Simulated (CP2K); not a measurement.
GaAs, 4 atoms in the cell. It takes space group P6_3mc (No. 186, hexagonal). The conventional cell has a = 3.994 Å, b = 3.994 Å, c = 6.586 Å, α = 90.00°, β = 90.00°, γ = 120.00°. Around As (site symmetry 3m) lie 4 Ga at 2.45 to 2.46 Å. Ga (site symmetry 3m) is surrounded by 4 As at 2.45 to 2.46 Å. Measurements of this composition are mostly on another form, of space group No. 216.

| Property | Result |
| --- | --- |
| Program | CP2K 2026.2 |
| Task | single point |
| Functional | PBE |
| Potentials or basis | POTENTIAL_UZH As GTH-PBE-q5, Ga GTH-PBE-q13; TZVP-MOLOPT-PBE-GTH basis |
| Density cutoff | 6123 eV |
| k mesh | 8 × 8 × 4 |
| Occupations | gaussian, width 0.029 eV |
| Spin | no spin polarisation |
| SCF solver | diagonalisation with k points |
| Quickstep method | GPW |
| EPS_DEFAULT | 1.0E-10 |
| EPS_SCF | 1.0E-6 |
| MAX_SCF | 100 |
| SCF_GUESS | ATOMIC |
| k points reduced by the point group | yes |
| Mesh centred on Gamma | yes |
| CHOLESKY | OFF |
| EPS_EIGVAL | 1.0E-7 |
| MIXING METHOD | BROYDEN_MIXING |
| MIXING ALPHA | 0.4 |
| NBUFFER | 8 |
| NGRIDS | 4 |
| Basis sets | As TZVP-MOLOPT-PBE-GTH-q5, Ga TZVP-MOLOPT-PBE-GTH-q13 |
| Potentials | As GTH-PBE-q5 of POTENTIAL_UZH, Ga GTH-PBE-q13 of POTENTIAL_UZH |
| ADDED_MOS | [14] |
| REL_CUTOFF (Ry) | 60 Ry |
| MIXING BETA (1/bohr) | 1.5 1/bohr |
| CUTOFF of the grids | 450 Ry |

Potentials or basis: POTENTIAL_UZH As GTH-PBE-q5, Ga GTH-PBE-q13; TZVP-MOLOPT-PBE-GTH basis.

Command:

```console
$ OMP_NUM_THREADS=1 cp2k.psmp -i gaas_scf.inp -o gaas_scf.out
```

Hardware: 1 thread of Arm Neoverse V1, with other jobs on the host.

Q: Estimate the wall time of this run.

A: Wall time 70 s on 1 thread of Arm Neoverse V1, on a shared host, peak memory 0.45 GiB. Counts: scf iterations 17, k points 30, basis 102, bands 32, force evaluations 1.
